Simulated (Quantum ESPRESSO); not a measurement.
# Zr (Im-3m) in Quantum ESPRESSO: a series of runs, part 2 of 2

Quantum ESPRESSO 7.5.

## (3) Phonons, vdW-DF-cx

pw.in reads:

```
&CONTROL
  calculation = 'scf'
  prefix = 'pwscf'
  outdir = './tmp'
  pseudo_dir = './pseudo'
  tprnfor = .true.
  tstress = .true.
  disk_io = 'low'
/
&SYSTEM
  ibrav = 0
  nat = 1
  ntyp = 1
  ecutwfc = 45
  ecutrho = 360
  nbnd = 12
  input_dft = 'vdw-df-cx'
  occupations = 'smearing'
  smearing = 'mv'
  degauss = 0.01469973
/
&ELECTRONS
  conv_thr = 2d-10
  electron_maxstep = 120
  mixing_beta = 0.5
/
ATOMIC_SPECIES
Zr    91.2240 zr_pbe_v1.uspp.F.UPF
CELL_PARAMETERS angstrom
  -1.8100000000    1.8100000000    1.8100000000
   1.8100000000   -1.8100000000    1.8100000000
   1.8100000000    1.8100000000   -1.8100000000
ATOMIC_POSITIONS angstrom
Zr     0.0000000000    0.0000000000    0.0000000000
K_POINTS automatic
8 8 8 0 0 0
```

relax.in reads:

```
&CONTROL
  calculation = 'vc-relax'
  prefix = 'pwscf'
  outdir = './tmp'
  pseudo_dir = './pseudo'
  tprnfor = .true.
  tstress = .true.
  disk_io = 'low'
  nstep = 40
  forc_conv_thr = 0.0001
  etot_conv_thr = 1d-06
/
&SYSTEM
  ibrav = 0
  nat = 1
  ntyp = 1
  ecutwfc = 45
  ecutrho = 360
  nbnd = 12
  input_dft = 'vdw-df-cx'
  occupations = 'smearing'
  smearing = 'mv'
  degauss = 0.01469973
/
&ELECTRONS
  conv_thr = 2d-10
  electron_maxstep = 120
  mixing_beta = 0.5
/
&IONS
  ion_dynamics = 'bfgs'
/
&CELL
  cell_dynamics = 'bfgs'
  press = 0
  press_conv_thr = 0.2
/
ATOMIC_SPECIES
Zr    91.2240 zr_pbe_v1.uspp.F.UPF
CELL_PARAMETERS angstrom
  -1.8100000000    1.8100000000    1.8100000000
   1.8100000000   -1.8100000000    1.8100000000
   1.8100000000    1.8100000000   -1.8100000000
ATOMIC_POSITIONS angstrom
Zr     0.0000000000    0.0000000000    0.0000000000
K_POINTS automatic
8 8 8 0 0 0
```

scf2.in reads:

```
&CONTROL
  calculation = 'scf'
  prefix = 'pwscf'
  outdir = './tmp'
  pseudo_dir = './pseudo'
  tprnfor = .true.
  tstress = .true.
  disk_io = 'low'
/
&SYSTEM
  ibrav = 0
  nat = 1
  ntyp = 1
  ecutwfc = 45
  ecutrho = 360
  nbnd = 12
  input_dft = 'vdw-df-cx'
  occupations = 'smearing'
  smearing = 'mv'
  degauss = 0.01469973
/
&ELECTRONS
  conv_thr = 1d-13
  electron_maxstep = 120
  mixing_beta = 0.5
  startingpot = 'file'
  startingwfc = 'file'
/
ATOMIC_SPECIES
Zr    91.2240 zr_pbe_v1.uspp.F.UPF
CELL_PARAMETERS angstrom
  -1.7655172966    1.7655172966    1.7655172966
   1.7655172966   -1.7655172966    1.7655172966
   1.7655172966    1.7655172966   -1.7655172966
ATOMIC_POSITIONS angstrom
Zr     0.0000000000    0.0000000000    0.0000000000
K_POINTS automatic
8 8 8 0 0 0
```

ph.in reads:

```
phonons of Zr
&INPUTPH
  prefix = 'pwscf'
  outdir = './tmp'
  tr2_ph = 1d-18
  fildyn = 'dyn'
  niter_ph = 90
  alpha_mix(1) = 0.4
/
0.4330127019 0.4330127019 0.4330127019
```

Potentials or basis: GBRV 1.5 PBE.

The run is started by

```bash
$ OMP_NUM_THREADS=1 pw.x -in pw.in > pw.out
$ OMP_NUM_THREADS=1 pw.x -in relax.in > relax.out
$ OMP_NUM_THREADS=1 pw.x -in scf2.in > scf2.out
$ OMP_NUM_THREADS=1 ph.x -in ph.in > ph.out
```

pw.out:

```text
This program is part of the open-source Quantum ESPRESSO suite
     for quantum simulation of materials; please cite
         "P. Giannozzi et al., J. Phys.:Condens. Matter 21 395502 (2009);
         "P. Giannozzi et al., J. Phys.:Condens. Matter 29 465901 (2017);
         "P. Giannozzi et al., J. Chem. Phys. 152 154105 (2020);
     in publications or presentations arising from this work. More details at

     IMPORTANT: XC functional enforced from input :
     Exchange-correlation= VDW-DF-CX
                           (   1   4  27   0   1   0   0)
     Any further DFT definition will be discarded
     Please, verify this is what you really want

     Message from routine setup:
     using ibrav=0 with symmetry is DISCOURAGED, use correct ibrav instead

     G-vector sticks info
     --------------------
     sticks:   dense  smooth     PW     G-vecs:    dense   smooth      PW
     Sum         941     471    173                18533     6531    1505

     Using Slab Decomposition

     bravais-lattice index     =            0
     lattice parameter (alat)  =       5.9243  a.u.
     unit-cell volume          =     160.0635 (a.u.)^3
     number of atoms/cell      =            1
     number of atomic types    =            1
     number of electrons       =        12.00
     number of Kohn-Sham states=           12
     kinetic-energy cutoff     =      45.0000  Ry
[... 118 lines left out ...]

     Starting wfcs are   13 randomized atomic wfcs

     Self-consistent Calculation

     iteration #  1     ecut=    45.00 Ry     beta= 0.50
     Davidson diagonalization with overlap
     ethr =  1.00E-02,  avg # of iterations =  3.3

     Threshold (ethr) on eigenvalues was too large:
     Diagonalizing with lowered threshold

     Davidson diagonalization with overlap
     ethr =  1.22E-04,  avg # of iterations =  2.4

     negative rho (up, down):  5.973E-02 0.000E+00
[... 58 lines left out ...]
     iteration #  8     ecut=    45.00 Ry     beta= 0.50
     Davidson diagonalization with overlap
     ethr =  1.69E-12,  avg # of iterations =  2.0

     negative rho (up, down):  6.000E-02 0.000E+00

     End of self-consistent calculation

          k = 0.0000 0.0000 0.0000 (   791 PWs)   bands (ev):

   -34.9441 -12.5169 -12.5169 -12.5169   8.1531  14.5719  14.5719  14.5719
    16.9997  16.9997  25.7856  25.7856
[... 13 lines left out ...]
   -34.8233 -13.3087 -12.7677 -12.5227  10.6861  13.0357  14.2110  16.9297
    17.4264  18.4278  24.2086  24.6974

          k =-0.4330-0.4330 0.0000 (   814 PWs)   bands (ev):

   -34.8022 -13.4357 -12.8094 -12.5238  10.7453  12.8296  15.0333  16.9772
    17.6330  19.6389  23.4198  23.4781

          k = 0.2165 0.1083 0.1083 (   819 PWs)   bands (ev):
[... 116 lines left out ...]
   -34.7011 -13.1507 -13.1507 -13.1507  11.0130  11.0130  18.9853  18.9853
    18.9853  20.7586  20.7586  20.7586

     the Fermi energy is    13.4726 ev

!    total energy              =     -99.11124180 Ry
     estimated scf accuracy    <          7.6E-12 Ry
     smearing contrib. (-TS)   =      -0.00018405 Ry
     internal energy E=F+TS    =     -99.11105775 Ry

     The total energy is F=E-TS. E is the sum of the following terms:
     one-electron contribution =     -18.55292978 Ry
     hartree contribution      =      13.75938980 Ry
     xc contribution           =     -17.71113254 Ry
     ewald contribution        =     -76.60638524 Ry

     convergence has been achieved in   8 iterations

     negative rho (up, down):  6.000E-02 0.000E+00

     Forces acting on atoms (cartesian axes, Ry/au):

     atom    1 type  1   force =     0.00000000    0.00000000    0.00000000

     Total force =     0.000000     Total SCF correction =     0.000000

     Computing stress (Cartesian axis) and pressure

     negative rho (up, down):  6.000E-02 0.000E+00
          total   stress  (Ry/bohr**3)                   (kbar)     P=      -63.72
  -0.00043317  -0.00000000  -0.00000000          -63.72       -0.00       -0.00
  -0.00000000  -0.00043317  -0.00000000           -0.00      -63.72       -0.00
  -0.00000000  -0.00000000  -0.00043317           -0.00       -0.00      -63.72

=------------------------------------------------------------------------------=
   JOB DONE.
=------------------------------------------------------------------------------=
```

Wall time 5.4 min (1 thread of Arm Neoverse V1, shared host); peak memory 0.13 GiB.

Results:

* Free energy: -1348.5129 eV
* Relaxed volume: 22.01 Å³/atom
* Relaxed cell: a = 3.058 Å, b = 3.058 Å, c = 3.058 Å, α = 109.47°, β = 109.47°, γ = 109.47°
* Space group after relaxing (to 0.05 Å): Im-3m (No. 229)
* Pressure after relaxing: 0.0 GPa
* Band gap on the k mesh: none (metal or under the smearing width)
* Highest phonon frequency at the q point run: -28 cm⁻¹
* Most unstable mode: 28i cm⁻¹

The path:
```tsv
step	energy change (eV)	largest force (eV/Å)	pressure (GPa)	volume (Å³)
1	0.0000	0.0000	-6.37	23.72
2	-0.0243	0.0000	-3.79	22.96
3	-0.0357	0.0000	0.38	21.93
4	-0.0358	0.0000	-0.01	22.02
5	-0.0358	0.0000	0.00	22.01
```

Final structure:
```
Zr
1.0
    -1.76552    1.76552    1.76552
     1.76552   -1.76552    1.76552
     1.76552    1.76552   -1.76552
Zr
1
Direct
  0.00000 0.00000 0.00000
```

Phonon frequencies in cm⁻¹ (negative: imaginary):
```tsv
q point	frequencies
(0.250, 0.250, 0.250)	-28 -28 -28
```

Phonon modes at q = (0.250, 0.250, 0.250) in reciprocal lattice units:
| mode | symmetry | cm⁻¹ |
| --- | --- | --- |
| 1 | T_2 | -28 |
| 2 | T_2 | -28 |
| 3 | T_2 | -28 |

Caveat: the mesh is thin for the phonons of a metal; the potentials were made for another functional, which shifts forces and pressure; some modes are imaginary.
